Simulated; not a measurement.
## Run times of several calculations on RbB₂P₂HO₉

Cell: 60 atoms, space group P2_1/c, a = 6.864 Å, b = 12.307 Å, c = 8.947 Å, α = 90.00°, β = 97.61°, γ = 90.00°.

All runs are DFT with the program on 4 threads of Arm Neoverse V2 (aarch64; 8 cores open to the job, memory cap 8.0 GiB, no GPU), a shared host.

(1) Rank the runs by wall time, shortest first.
A. single point at relaxed positions, r2SCAN, 500 eV, 3×2×3 k-points, smearing 0.02 eV
B. relaxation of the ions, PBE, 420 eV, 3×2×3 k-points, smearing 0.02 eV
C. single point, PBE, 420 eV, 3×2×3 k-points, smearing 0.02 eV

## Answers

(1) C (69 s, 4.1 GiB), A (98 s, 5.9 GiB), B (3.3 min, 4.1 GiB).
